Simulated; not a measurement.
TaF3:

```xyz
4
Lattice="3.9012 0.0000 0.0000 0.0000 3.9012 0.0000 0.0000 0.0000 3.9012" Properties=species:S:1:pos:R:3 pbc="T T T"
Ta    0.0000    0.0000    0.0000
F     0.0000    0.0000    1.9506
F     0.0000    1.9506    0.0000
F     1.9506    0.0000    0.0000
```

Base run:

| Item | Value |
| --- | --- |
| Program | unnamed code |
| Functional | PBEsol |
| Potentials or basis | all-electron LAPW, scalar-relativistic |
| Cutoff | 467 eV (chosen from the basis error) |
| Basis error allowed | 0.002 eV/atom |
| k mesh | 7 × 7 × 7 |
| Occupations | fermi-dirac, width 0.05 eV |
| Spin | no spin polarisation |

Its results: pressure 20.5 GPa.

Task: The run is repeated on the same cell with these changes: functional from PBEsol to r2SCAN. What comes out?

Result: Pressure 22.3 GPa.

Timing: of two timed runs behind this (inputs of 4 atoms), the shorter needed 23 s of wall time and the longer 26 s, on 2 threads of Arm Neoverse V2. The hosts were shared, and the program was a development build.
